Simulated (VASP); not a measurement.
# Ta2H (C222) in VASP: equation of state

How stiff is Ta2H in PBE, and what volume does it want? The cell is scaled to several volumes.

All numbers are computed with VASP 6.6.1; they aren't measurements. Logs are shortened: lines on timing, memory, paths and dates and some standing lists are left out, and cuts for length are marked.

### Step 1. Starting point

Symmetry: C222, No. 21, orthorhombic system. The conventional cell has a = 3.441 Å, b = 4.743 Å, c = 4.759 Å, α = 90.00°, β = 90.00°, γ = 90.00°. Around Ta (site symmetry 2) lie 2 H at 1.93 Å. Around H (site symmetry 222) lie 4 Ta at 1.93 Å.

The cell comes from a database or a generator and needn't be the stable form of this composition.

### Step 2. Equation of state, PBE, 12.17 Å³/atom (volume scaled by 0.94)

Input file INCAR:

```
PREC     = Accurate       # precision mode
ENCUT    = 520            # plane-wave cutoff, eV
EDIFF    = 1E-7           # SCF threshold, eV
ISMEAR   = -1             # smearing method
SIGMA    = 0.05           # smearing width, eV
LREAL    = F              # projectors in reciprocal space
LASPH    = T              # aspherical terms in the spheres
NELM     = 80             # most SCF steps
ALGO     = Normal         # electronic algorithm
ISIF     = 2              # what is computed and relaxed
LWAVE    = F              # write WAVECAR
LCHARG   = F              # write CHGCAR
GGA      = PE             # functional
NBANDS   = 18             # bands
```

Input file KPOINTS:

```
regular mesh
0
Gamma
  10 10 6
```

Input file POSCAR:

```
Ta2H
1.0
    1.6853731072     -2.3230581208      0.0000000000
    1.6853731072      2.3230581208      0.0000000000
    0.0000000000      0.0000000000      4.6614284718
Ta H
2 1
Direct
    0.5000000000      0.0000000000      0.7354302300
    0.0000000000      0.5000000000      0.2645697700
    0.0000000000      0.0000000000      0.0000000000
```

Potentials or basis: VASP PAW PBE potentials, release 64 (Ta_pv, H).

Run with:

```
$ cat potpaw_PBE.64/Ta_pv/POTCAR potpaw_PBE.64/H/POTCAR > POTCAR
$ mpirun -np 1 vasp_std > vasp.out
```

OUTCAR:

```text
PREC = Accurate
   ENCUT = 520
   EDIFF = 1E-7
   ISMEAR = -1
   LREAL = F
   LASPH = T
   NELM = 80
   ISIF = 2
   GGA = PE

 Found    124 irreducible k-points:

 Following reciprocal coordinates:
            Coordinates               Weight
  0.000000  0.000000  0.000000      1.000000
  0.100000 -0.000000  0.000000      4.000000
  0.200000 -0.000000  0.000000      4.000000
  0.300000  0.000000  0.000000      4.000000
  0.400000  0.000000  0.000000      4.000000
  0.500000 -0.000000  0.000000      2.000000
   k-points           NKPTS =    124   k-points in BZ     NKDIM =    124   number of bands    NBANDS=     18
   number of dos      NEDOS =    301   number of ions     NIONS =      3
   total plane-waves  NPLWV =  20736
   dimension x,y,z NGX =    24 NGY =   24 NGZ =   36
   dimension x,y,z NGXF=    48 NGYF=   48 NGZF=   72
   ions per type =               2   1
   NGX,Y,Z   is equivalent  to a cutoff of  13.90, 13.90, 12.84 a.u.
   NGXF,Y,Z  is equivalent  to a cutoff of  27.80, 27.80, 25.68 a.u.
 SYSTEM =  unknown system
   PREC   = accura    normal or accurate (medium, high low for compatibility)
   ISTART =      0    job   : 0-new  1-cont  2-samecut
   ICHARG =      2    charge: 1-file 2-atom 10-const
   ISPIN  =      1    spin polarized calculation?
   LNONCOLLINEAR =      F non collinear calculations
   LSORBIT =      F    spin-orbit coupling
   LASPH  =      T    aspherical Exc in radial PAW
   ENCUT  =  520.0 eV  38.22 Ry    6.18 a.u.   5.34  5.34  8.67*2*pi/ulx,y,z
   NELM   =     80;   NELMIN=  2; NELMDL= -5     # of ELM steps
   EDIFF  = 0.1E-06   stopping-criterion for ELM
   LREAL  =      F    real-space projection
   EDIFFG = 0.1E-05   stopping-criterion for IOM
   NSW    =      0    number of steps for IOM
   IBRION =     -1    ionic relax: 0-MD 1-quasi-New 2-CG
   NFREE  =      0    steps in history (QN), initial steepest desc. (CG)
   ISIF   =      2    stress and relaxation
   ISYM   =      2    0-nonsym 1-usesym 2-fastsym
   POTIM  = 0.5000    time-step for ionic-motion
   TEBEG  =    0.0;   TEEND  =   0.0 temperature during run
   PSTRESS=    0.0 pullay stress
   NELECT =      23.0000    total number of electrons
   NUPDOWN=      -1.0000    fix difference up-down
   EMIN   =  10.00;   EMAX   =-10.00  energy-range for DOS
   EFERMI =   0.00;   METHOD = LEGACY
   ISMEAR =    -1;   SIGMA  =   0.05  broadening in eV -4-tet -1-fermi 0-gaus
   EFERMI_NEDOS =   21; number of points for ismear=-14 and -15
   IALGO  =     38    algorithm
   IMIX   =      4    mixing-type and parameters
     AMIX     =   0.40;   BMIX     =  1.00
     AMIX_MAG =   1.60;   BMIX_MAG =  1.00
  volume/ion in A,a.u.               =      12.17        82.11
  Fermi-wavevector in a.u.,A,eV,Ry     =   1.403511  2.652251 26.801331  1.969842
  Thomas-Fermi vector in A             =   2.526165
   LORBIT       =      0    0 simple, 1 ext, 2 COOP (PROOUT), +10 PAW based schemes
   GGA     = PE    functional components
[... 5 lines left out ...]
 non-spin polarized calculation
  energy-cutoff  :      520.00
  volume of cell :       36.50
 maximum number of plane-waves:      1003
 NGX is ok and might be reduce to    24
   NGX = 11   NGY = 11   NGZ = 17

 number of electron      23.0000001 magnetization

 Free energy of the ion-electron system (eV)
  ---------------------------------------------------
  ext. energy  EPLUGINS =         0.00000000
  ---------------------------------------------------
  free energy    TOTEN  =       -27.32869975 eV

  energy without entropy =      -27.31499418  energy(sigma->0) =      -27.32184697

 E-fermi :   5.9508     XC(G=0): -12.8009

 val. band max:        5.9439341743   @ k =   0.5000   0.5000   0.0000
 cond. band min:       5.9517465867   @ k =   0.1000   0.1000   0.1667
 fundamental gap:      0.0078124124
 Fermi energy:         5.9507606384

 k-point     1 :       0.0000    0.0000    0.0000
  band No.  band energies     occupation
      1     -28.5296      2.00000
      2     -27.6973      2.00000
      3     -27.3363      2.00000
      4     -27.3234      2.00000
      5     -27.2979      2.00000
      6     -27.2662      2.00000
      7      -4.0935      2.00000
      8       1.2339      2.00000
      9       2.6750      2.00000
     10       5.3845      1.99998
     11       6.1371      0.04697
     12       6.1963      0.01464
     13       6.8468      0.00000
     14       9.1092      0.00000
     15       9.7933      0.00000
     16       9.8872      0.00000
     17      10.4912      0.00000
     18      13.4379      0.00000

 k-point     2 :       0.1000   -0.0000    0.0000
  band No.  band energies     occupation
      1     -28.4931      2.00000
      2     -27.7357      2.00000
      3     -27.3929      2.00000
      4     -27.3638      2.00000
      5     -27.3361      2.00000
      6     -27.2866      2.00000
      7      -3.8301      2.00000
      8       1.5434      2.00000
      9       2.6976      2.00000
     10       5.1795      2.00000
     11       6.0434      0.27125
     12       6.2283      0.00774
     13       6.9140      0.00000
     14       8.7167      0.00000
     15       9.5900      0.00000
     16       9.7602      0.00000
     17      10.7536      0.00000
     18      13.5448      0.00000

 k-point     3 :       0.2000   -0.0000    0.0000
  band No.  band energies     occupation
      1     -28.3904      2.00000
      2     -27.8731      2.00000
      3     -27.6152      2.00000
      4     -27.4390      2.00000
      5     -27.3857      2.00000
      6     -27.3065      2.00000
      7      -3.1333      2.00000
      8       2.2688      2.00000
      9       2.7400      2.00000
     10       4.7423      2.00000
     11       5.6046      1.99803
     12       5.9404      1.10324
     13       7.7398      0.00000
     14       8.1570      0.00000
     15       9.4552      0.00000
     16       9.8154      0.00000
     17      10.8042      0.00000
     18      14.1030      0.00000

 k-point     4 :       0.3000    0.0000    0.0000
  band No.  band energies     occupation
      1     -28.2455      2.00000
      2     -28.0807      2.00000
      3     -27.8838      2.00000
      4     -27.5156      2.00000
      5     -27.4295      2.00000
      6     -27.3313      2.00000
      7      -2.2659      2.00000
      8       2.4447      2.00000
      9       3.2283      2.00000
     10       4.5009      2.00000
     11       4.9739      2.00000
     12       5.4389      1.99993
     13       8.0974      0.00000
     14       9.3146      0.00000
     15       9.8505      0.00000
     16      10.0528      0.00000
     17      10.4233      0.00000
     18      13.6722      0.00000

 k-point     5 :       0.4000    0.0000    0.0000
  band No.  band energies     occupation
      1     -28.2581      2.00000
      2     -28.1844      2.00000
      3     -27.9781      2.00000
      4     -27.6479      2.00000
      5     -27.4316      2.00000
      6     -27.3569      2.00000
      7      -1.5908      2.00000
      8       2.4788      2.00000
      9       3.2854      2.00000
     10       4.2770      2.00000
     11       4.9750      2.00000
     12       5.1384      2.00000
     13       8.4296      0.00000
     14       9.6326      0.00000
     15      10.1146      0.00000
     16      10.3100      0.00000
     17      11.4928      0.00000
     18      14.1908      0.00000

 k-point     6 :       0.5000   -0.0000    0.0000
  band No.  band energies     occupation
      1     -28.3244      2.00000
      2     -28.2406      2.00000
      3     -27.8379      2.00000
      4     -27.7966      2.00000
      5     -27.4257      2.00000
      6     -27.3703      2.00000
      7      -1.3547      2.00000
      8       2.5888      2.00000
      9       3.1528      2.00000
     10       4.0864      2.00000
     11       5.1065      2.00000
     12       5.1193      2.00000
     13       8.9038      0.00000
     14       9.0735      0.00000
     15      10.1523      0.00000
     16      10.2239      0.00000
     17      13.7618      0.00000
     18      13.8933      0.00000

 [... further k-points ...]

------------------------ aborting loop because EDIFF is reached ----------------------------------------

  FORCE on cell =-STRESS in cart. coord.  units (eV):
  Direction    XX          YY          ZZ          XY          YZ          ZX
  --------------------------------------------------------------------------------------
  -------------------------------------------------------------------------------------
  Total        3.3300720      4.1864441      4.2390238      0.0000000      0.0000000      0.0000000
  in kB      146.1702684    183.7598889    186.0678248      0.0000000      0.0000000      0.0000000
  external PRESSURE =     171.9993274 kB  Pullay stress =       0.0000000 kB

 VOLUME and BASIS-vectors are now :
 -----------------------------------------------------------------------------
  energy-cutoff  :      520.00
  volume of cell :       36.50
      direct lattice vectors                 reciprocal lattice vectors
     1.685373107 -2.323058121  0.000000000     0.296670214 -0.215233530  0.000000000
     1.685373107  2.323058121  0.000000000     0.296670214  0.215233530  0.000000000
     0.000000000  0.000000000  4.661428472     0.000000000  0.000000000  0.214526514

 POSITION                                       TOTAL-FORCE (eV/Angst)
 -----------------------------------------------------------------------------------
      0.84269     -1.16153      3.42816        -0.000000      0.000000      0.095031
      0.84269      1.16153      1.23327         0.000000      0.000000     -0.095031
      0.00000      0.00000      0.00000         0.000000      0.000000     -0.000000
 -----------------------------------------------------------------------------------
    total drift:                                0.000000     -0.000000      0.000000

  FREE ENERGIE OF THE ION-ELECTRON SYSTEM (eV)
  ---------------------------------------------------
  free  energy   TOTEN  =       -27.3286997497 eV

  energy  without entropy=      -27.3149941837  energy(sigma->0) =      -27.32184697
```

It took 33 s on 1 thread of Intel Xeon Platinum 8488C (Sapphire Rapids), shared host; peak memory 0.2 GiB.

Results:

```
Free energy            : -27.3287 eV
Pressure               : 17.2 GPa
Largest force          : 0.095 eV/Å
Band gap on the k mesh : none (metal or under the smearing width)
```

### Step 3. Equation of state, PBE, 12.43 Å³/atom (volume scaled by 0.96)

Input file INCAR:

```
PREC = Accurate ; ENCUT = 520
EDIFF = 1E-7 ; ISMEAR = -1
SIGMA = 0.05 ; LREAL = F
LASPH = T ; NELM = 80
ALGO = Normal ; ISIF = 2
LWAVE = F ; LCHARG = F
GGA = PE ; NBANDS = 18
```

Input file KPOINTS:

```
Automatic mesh
0
Gamma
  10 10 6
```

Input file POSCAR:

```
Ta2H
1.0
    1.6972423230     -2.3394182241      0.0000000000
    1.6972423230      2.3394182241      0.0000000000
    0.0000000000      0.0000000000      4.6942565145
Ta H
2 1
Direct
    0.5000000000      0.0000000000      0.7354302300
    0.0000000000      0.5000000000      0.2645697700
    0.0000000000      0.0000000000      0.0000000000
```

Potentials or basis: VASP PAW PBE potentials, release 64 (Ta_pv, H).

Run with:

```
$ cat potpaw_PBE.64/Ta_pv/POTCAR potpaw_PBE.64/H/POTCAR > POTCAR
$ mpirun -np 1 vasp_std > vasp.out
```

It took 34 s on 1 thread of Intel Xeon Platinum 8488C (Sapphire Rapids), shared host; peak memory 0.2 GiB.

The run converged. Its results:

- Free energy: -27.3992 eV
- Pressure: 11.7 GPa
- Largest force: 0.062 eV/Å
- Band gap on the k mesh: none (metal or under the smearing width)

### Step 4. Equation of state, PBE, 12.68 Å³/atom (volume scaled by 0.98)

Input file INCAR:

```
SYSTEM = Ta2H
PREC = Accurate
ENCUT = 520
EDIFF = 1E-7
ISMEAR = -1
SIGMA = 0.05
LREAL = .False.
LASPH = .True.
NELM = 100
ALGO = Normal
ISIF = 2
LWAVE = .False.
LCHARG = .False.
GGA = PE
NBANDS = 18
```

Input file KPOINTS:

```
Automatic mesh
0
Gamma
  10 10 6
  0 0 0
```

Input file POSCAR:

```
Ta2H
1.0
    1.7089478123     -2.3555526527      0.0000000000
    1.7089478123      2.3555526527      0.0000000000
    0.0000000000      0.0000000000      4.7266317204
Ta H
2 1
Direct
    0.5000000000      0.0000000000      0.7354302300
    0.0000000000      0.5000000000      0.2645697700
    0.0000000000      0.0000000000      0.0000000000
```

Run with:

```
$ cat potpaw_PBE.64/Ta_pv/POTCAR potpaw_PBE.64/H/POTCAR > POTCAR
$ mpirun -np 1 vasp_std > vasp.out
```

Run time: 39 s. Hardware: 1 thread of Intel Xeon Platinum 8488C (Sapphire Rapids), shared host; peak memory 0.21 GiB.

The run converged. Its results:

| Item | Value |
| --- | --- |
| Free energy | -27.4445 eV |
| Pressure | 6.8 GPa |
| Largest force | 0.031 eV/Å |
| Band gap on the k mesh | none (metal or under the smearing width) |

### Step 5. Equation of state, PBE, 13.20 Å³/atom (volume scaled by 1.02)

Input file INCAR:

```
SYSTEM = Ta2H
ALGO = Normal ; EDIFF = 1E-7
ENCUT = 520 ; GGA = PE
ISIF = 2 ; ISMEAR = -1
LASPH = .TRUE. ; LCHARG = .FALSE.
LREAL = .FALSE. ; LWAVE = .FALSE.
NBANDS = 18 ; NELM = 100
PREC = Accurate ; SIGMA = 0.05
```

Input file KPOINTS:

```
k-points
0
G
  10 10 6
  0 0 0
```

Input file POSCAR:

```
Ta2H
1.0
    1.7318894467     -2.3871745824      0.0000000000
    1.7318894467      2.3871745824      0.0000000000
    0.0000000000      0.0000000000      4.7900840130
Ta H
2 1
Direct
    0.5000000000      0.0000000000      0.7354302300
    0.0000000000      0.5000000000      0.2645697700
    0.0000000000      0.0000000000      0.0000000000
```

Run with:

```
$ cat potpaw_PBE.64/Ta_pv/POTCAR potpaw_PBE.64/H/POTCAR > POTCAR
$ mpirun -np 1 vasp_std > vasp.out
```

Run time: 38 s. Hardware: 1 thread of Intel Xeon Platinum 8488C (Sapphire Rapids), shared host; peak memory 0.21 GiB.

The run converged. Its results:

```yaml
Free_energy: -27.4688 eV
Pressure: -1.7 GPa
Largest_force: 0.027 eV/Å
Band_gap_on_the_k_mesh: none (metal or under the smearing width)
```

### Step 6. Equation of state, PBE, 13.46 Å³/atom (volume scaled by 1.04)

Input file INCAR:

```
ALGO     = Normal         # electronic algorithm
EDIFF    = 1E-7           # SCF threshold, eV
ENCUT    = 520            # plane-wave cutoff, eV
GGA      = PE             # functional
ISIF     = 2              # what is computed and relaxed
ISMEAR   = -1             # smearing method
LASPH    = True           # aspherical terms in the spheres
LCHARG   = False          # write CHGCAR
LREAL    = False          # projectors in reciprocal space
LWAVE    = False          # write WAVECAR
NBANDS   = 18             # bands
NELM     = 60             # most SCF steps
PREC     = Accurate       # precision mode
SIGMA    = 0.05           # smearing width, eV
```

Input file KPOINTS:

```
k-points
0
Gamma
  10 10 6
```

Input file POSCAR:

```
Ta2H
1.0
    1.7431357972     -2.4026761504      0.0000000000
    1.7431357972      2.4026761504      0.0000000000
    0.0000000000      0.0000000000      4.8211893262
Ta H
2 1
Direct
    0.5000000000      0.0000000000      0.7354302300
    0.0000000000      0.5000000000      0.2645697700
    0.0000000000      0.0000000000      0.0000000000
```

Potentials or basis: VASP PAW PBE potentials, release 64 (Ta_pv, H).

Run with:

```
$ cat potpaw_PBE.64/Ta_pv/POTCAR potpaw_PBE.64/H/POTCAR > POTCAR
$ mpirun -np 1 vasp_std > vasp.out
```

Wall time 36 s (1 thread of Intel Xeon Platinum 8488C (Sapphire Rapids), shared host); peak memory 0.21 GiB.

Results (log left out):

```yaml
Free_energy: -27.4518 eV
Pressure: -5.4 GPa
Largest_force: 0.052 eV/Å
Band_gap_on_the_k_mesh: none (metal or under the smearing width)
```

### Step 7. Equation of state, PBE, 13.72 Å³/atom (volume scaled by 1.06)

Input file INCAR:

```
PREC = Accurate
ENCUT = 520
EDIFF = 1E-7
ISMEAR = -1
SIGMA = 0.05
LREAL = F
LASPH = T
NELM = 100
ALGO = Normal
ISIF = 2
LWAVE = F
LCHARG = F
GGA = PE
NBANDS = 18
```

Input file KPOINTS:

```
Automatic mesh
0
Gamma
  10 10 6
```

Input file POSCAR:

```
Ta2H
1.0
    1.7542388723     -2.4179802328      0.0000000000
    1.7542388723      2.4179802328      0.0000000000
    0.0000000000      0.0000000000      4.8518983664
Ta H
2 1
Direct
    0.5000000000      0.0000000000      0.7354302300
    0.0000000000      0.5000000000      0.2645697700
    0.0000000000      0.0000000000      0.0000000000
```

Run with:

```
$ cat potpaw_PBE.64/Ta_pv/POTCAR potpaw_PBE.64/H/POTCAR > POTCAR
$ mpirun -np 1 vasp_std > vasp.out
```

It took 39 s on 1 thread of Intel Xeon Platinum 8488C (Sapphire Rapids), shared host; peak memory 0.21 GiB.

Results (log left out):

- Free energy: -27.4178 eV
- Pressure: -8.8 GPa
- Largest force: 0.074 eV/Å
- Band gap on the k mesh: none (metal or under the smearing width)

### Step 8. Equation of state, PBE

Potentials or basis: VASP PAW PBE potentials, release 64 (Ta_pv, H).

No new run: the results of the series are fitted here.

What came out:

* Equilibrium volume: 13.10 Å³/atom
* Bulk modulus at fixed shape and positions: 204 GPa
* Pressure derivative of the bulk modulus: 3.9

Energy against volume, from the lowest point:
```csv
volume (Å³/atom),energy (meV/atom)
12.167,46.70
12.426,23.22
12.685,8.12
12.944,0.62
13.203,0.00
13.461,5.66
13.720,17.02
```

Caveat: the cell was scaled at fixed shape and fractional positions, which overstates the stiffness of a crystal with free parameters, most of all of layers and chains. The run has no spin-orbit coupling, so splittings on Ta are missing.
